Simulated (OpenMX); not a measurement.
Runs of OpenMX 3.8.5 on MnAu. It takes space group P4/mmm (No. 123, tetragonal). Conventional cell: a = 3.189 Å, b = 3.189 Å, c = 3.310 Å, α = 90.00°, β = 90.00°, γ = 90.00°. Around Au (site symmetry 4/mmm) lie 8 Mn at 2.80 Å and 4 Au at 3.19 Å. Around Mn (site symmetry 4/mmm) lie 8 Au at 2.80 Å and 4 Mn at 3.19 Å. The cell comes from a database or a generator and needn't be the stable form of this composition.

| cell | gap on the mesh (eV) | pressure (GPa) | moment (μB) |
| --- | --- | --- | --- |
| P4/mmm, 16.83 Å³/atom | none | (a) | (b) |
| P4/mmm, 14.81 Å³/atom | none | 20.0 | 3.96 |
| P4/mmm, 17.5 Å³/atom | none | -4.4 | 4.33 |
| P4/mmm, 18.17 Å³/atom | none | -8.0 | 4.33 |
| P4/mmm, 15.48 Å³/atom | none | 12.0 | 4.12 |

Alike in all rows: task single point; level PBE; potentials or basis OpenMX 2013 PBE set, Au7.0-s3p2d2f1, Mn6.0-s3p2d2, grid cutoff 400 Ry; spin collinear, ferromagnetic start; k mesh 7 × 7 × 7; smearing fermi-dirac 0.05 eV.

Task: Estimate the missing entries.

Result: (a) 0.1; (b) 4.30.

Caveats: the basis of atomic orbitals isn't converged, which shifts pressures, moduli and gaps.

A k mesh can miss the band edges, and the runs leave out spin-orbit coupling on Au.

A gap of «none» marks a metal or a gap under the smearing width.

Cost: 5 timed runs behind this (PBE single point; inputs of 2 atoms) took 3.5 to 4.2 min of wall time each (median 3.8 min), on one thread of Arm Neoverse V1. Launch command: `openmx MnAu.dat -nt 1 > MnAu.std`. The hosts were shared, so the times are rough.
